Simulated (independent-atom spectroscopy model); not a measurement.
Microprobe k-ratios of PbBrCl

Material: PbBrCl, density 6.367 g/cm³ (from a DFT-relaxed cell). Simulated microprobe data: single-scattering Monte Carlo (8000 tracks, Dirac elastic cross sections, Joy-Luo stopping), k-ratios against notional pure-element standards, absorption on the way out, no fluorescence or Coster-Kronig feeding. H to Be give no line.

Beam 10 keV at normal incidence, take-off angle 40°.

```tsv
line	mass share (%)	k-ratio	k / mass fraction	escaping fraction	mean depth (nm)
Pb Mα	64.2	0.556	0.87	0.85	140
Br Lα	24.8	0.243	0.98	0.76	150
Cl Kα	11.0	0.117	1.06	0.78	140
```

Run: 0.31 s of CPU time on 1 thread of Intel(R) Xeon(R) Processor @ 2.60GHz (shared host), peak memory 0.87 GiB. The time includes the standards where they had not yet been cached.
